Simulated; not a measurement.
All numbers below come from DFT PBE, scalar-relativistic, plane waves, PAW. Settings: cutoff 420 eV, Γ-centred meshes no coarser than 0.19 Å⁻¹ for metals and 0.3 Å⁻¹ for insulators (2π included), Gaussian smearing.

All energies are static (0 K, no zero-point motion). The comparison covers the computed candidates alone. For metals, differences of a few meV/atom aren't resolved. Spin–orbit coupling is left out. No run is spin-polarised.

5 distinct structures were compared, and only named types are asked about.

Question: Which is lower for Na2Au, the cuprite or the fluorite structure, and by how much?

Answer: The fluorite structure, by 277 meV/atom. It takes 29.1 Å³/atom against 44.5.

Time and hardware: 10 of the runs behind this (PBE cell relaxation) needed 13 s to 3.6 min of wall time each (median 55 s), on 1 to 2 threads of various AMD EPYC, Arm Neoverse and Intel Xeon processors (where recorded). Some shared hosts; development build.
